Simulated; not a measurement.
**YMg: frozen-core PAW against all-electron methods**

```
Y Mg
1.0
     3.80858    0.00000    0.00000
     0.00000    3.80858    0.00000
     0.00000    0.00000    3.80858
Y Mg
1 1
Direct
  0.00000 0.00000 0.00000
  0.50000 0.50000 0.50000
```

Atom numbers follow the list: Y1, Mg2.

Structure from Materials Project entry mp-615 (possibly hypothetical), not relaxed further.

Spin polarisation is left out, and whether a magnetic state lies lower isn't shown here.

Levels of theory: DFT, r2SCAN, PAW with the program's default frozen-core files, scalar-relativistic; DFT, r2SCAN, all-electron LAPW, scalar-relativistic.

For PAW: a Γ-centred 9×9×9 k mesh, Fermi–Dirac smearing of 0.08 eV, cutoff 500 eV, no spin polarisation; the PAW files were made with PBE, and the program remakes their frozen cores for this functional. LAPW targets a basis error of 0.25 meV/atom. The runs share mesh, smearing and spin set-up. Plane-wave (PAW) pressures include the program's estimate of the Pulay term.

Stress and pressure are positive in compression.

Levels count from the Fermi level.

PAW results:

```
                      quantity     PAW
                pressure (GPa)    0.21
highest filled level at M (eV)  -0.194
  lowest empty level at M (eV)   2.311
highest filled level at X (eV)  -2.989
  lowest empty level at X (eV)   0.662
highest filled level at Γ (eV)  -0.177
  lowest empty level at Γ (eV)   3.794
```

What does LAPW (all electrons) give for the same quantities?


```json
{"quantity": "pressure (GPa)", "LAPW": "0.21"}
{"quantity": "highest filled level at M (eV)", "LAPW": "-0.195"}
{"quantity": "lowest empty level at M (eV)", "LAPW": "2.311"}
{"quantity": "highest filled level at X (eV)", "LAPW": "-2.991"}
{"quantity": "lowest empty level at X (eV)", "LAPW": "0.662"}
{"quantity": "highest filled level at Γ (eV)", "LAPW": "-0.176"}
{"quantity": "lowest empty level at Γ (eV)", "LAPW": "3.793"}
```

Timing: of two timed runs behind this (inputs of 2 atoms), the shorter took 14 s of wall time and the longer 15 s, on one thread of Arm Neoverse V2. Launch command: `dft run input.yaml --threads 1 --pin off --max-ram 2048MiB --backend cpu --events-out ev --progress --plain --runs-dir out`. The hosts were shared with other jobs. The program was a development build.
